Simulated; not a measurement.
Input and command of a calculation (plane waves; scalar-relativistic PAW potentials unless the input names others):

```yaml
crystal:
  lattice:
    - [2.73125, -2.73125, 0.0]
    - [2.73125, 0.0, -2.73125]
    - [7.73872375, 4.324388125, 4.324388125]
  atoms:
    - { symbol: Ca, position: [0.5972097217, 0.5972097217, 0.1666833333] }
    - { symbol: Ca, position: [-0.347256945, -0.347256945, 0.83335] }
    - { symbol: Ca, position: [0.1249763883, 0.1249763883, 0.5000166667] }
    - { symbol: F, position: [0.4930347217, 0.4930347217, 0.4166833333] }
    - { symbol: F, position: [0.965268055, -0.034731945, 0.08335] }
    - { symbol: F, position: [0.0208013883, 0.0208013883, 0.7500166667] }
    - { symbol: F, position: [0.2846847217, 0.2846847217, 0.9166833333] }
    - { symbol: F, position: [0.756918055, 0.756918055, 0.58335] }
    - { symbol: F, position: [0.2291513883, 0.2291513883, 0.2500166667] }
basis:
  ecutwfc: "40 Ry/bohr"
kpoints:
  mp_grid: { grid: [7, 7, 3] }
hamiltonian:
  xc: pbe
scf:
  occupations: { method: gaussian, width: 0.05 }
  max_iter: 75
output:
  forces: true
  eigenvalues: true
  stress: true
```

```bash
dft run input.yaml --threads 2 --pin off --max-ram 5120MiB --backend cpu --events-out ev --progress --plain --runs-dir out
```

Problem. What is wrong with this input?

Solution. The program refuses it, because of a cutoff in the wrong unit (basis.ecutwfc: 420 → "40 Ry/bohr"). With the sound run's settings it is accepted.

Abridged log:
```
Error: YAML parse error: error: line 17 column 12: unknown unit factor `Ry/bohr`
  --> <input>:17:12
   |
15 |     - { symbol: F, position: [0.2291513883, 0.2291513883, 0.2500166667] }
16 | basis:
17 |   ecutwfc: "40 Ry/bohr"
   |            ^ unknown unit factor `Ry/bohr`
18 | kpoints:
19 |   mp_grid: { grid: [7, 7, 3] }
   |
```